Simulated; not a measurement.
**SnS2: random displacements**

Computed with DFT PBE+D3(BJ), scalar-relativistic, plane waves, PAW. The runs took a 420 eV cutoff, a Γ-centred 3×3×4 mesh and Gaussian smearing (0.05 eV). The mesh is coarse. No spin polarisation. Energies are free energies at this smearing, counted from the undisturbed cell; pressure is positive in compression.

Zero of the scan (as given, not relaxed at this level):

```xyz
9
Lattice="-5.3975 -3.1162 0.0000 0.0000 -6.2324 0.0000 -1.7992 -3.1162 5.4940" Properties=species:S:1:pos:R:3 pbc="T T T"
Sn   -3.5983   -6.2324    0.0000
Sn   -1.7992   -3.1162    0.0000
Sn    0.0000    0.0000    0.0000
S    -1.7992   -5.1937    1.4499
S    -5.3975   -5.1937    1.4499
S    -3.5983   -8.3099    1.4499
S    -3.5983   -4.1550    4.0441
S    -1.7992   -7.2712    4.0441
S    -5.3975   -7.2712    4.0441
```

The atoms are displaced (Å, in the unstrained cell):

```csv
atom,ux,uy,uz
Sn1,0.048,0.003,-0.003
Sn2,0.035,-0.018,-0.031
Sn3,0.023,-0.001,0.021
S4,-0.012,0.034,-0.003
S5,-0.003,-0.006,0.015
S6,-0.017,0.010,-0.001
S7,-0.004,-0.006,0.004
S8,-0.029,-0.009,-0.005
S9,-0.042,-0.008,0.004
```

Strain (Voigt, engineering shear): (0.0246, 0.0140, -0.0120, -0.0113, -0.0040, 0.0023).

Q: What are the energy change, the stress and the forces?

A: ΔE = -7.5 meV/atom; stress (xx, yy, zz, yz, xz, xy; compression positive) (2.29, 3.07, 5.05, 0.31, -0.10, -0.15) GPa; gap on the mesh 1.04 eV.
| atom | Fx (eV/Å) | Fy | Fz |
| --- | --- | --- | --- |
| Sn1 | -0.55 | -0.06 | 0.07 |
| Sn2 | -0.38 | 0.27 | 0.22 |
| Sn3 | -0.26 | -0.03 | 0.06 |
| S4 | 0.14 | -0.13 | 0.45 |
| S5 | 0.06 | 0.05 | 0.18 |
| S6 | 0.29 | 0.04 | 0.29 |
| S7 | 0.10 | -0.01 | -0.41 |
| S8 | 0.35 | -0.10 | -0.43 |
| S9 | 0.25 | -0.04 | -0.44 |

Cost: 1 run of about 0.23 core-minutes, on Intel Xeon Platinum 8259CL (Skylake/Cascade Lake) (shared hosts).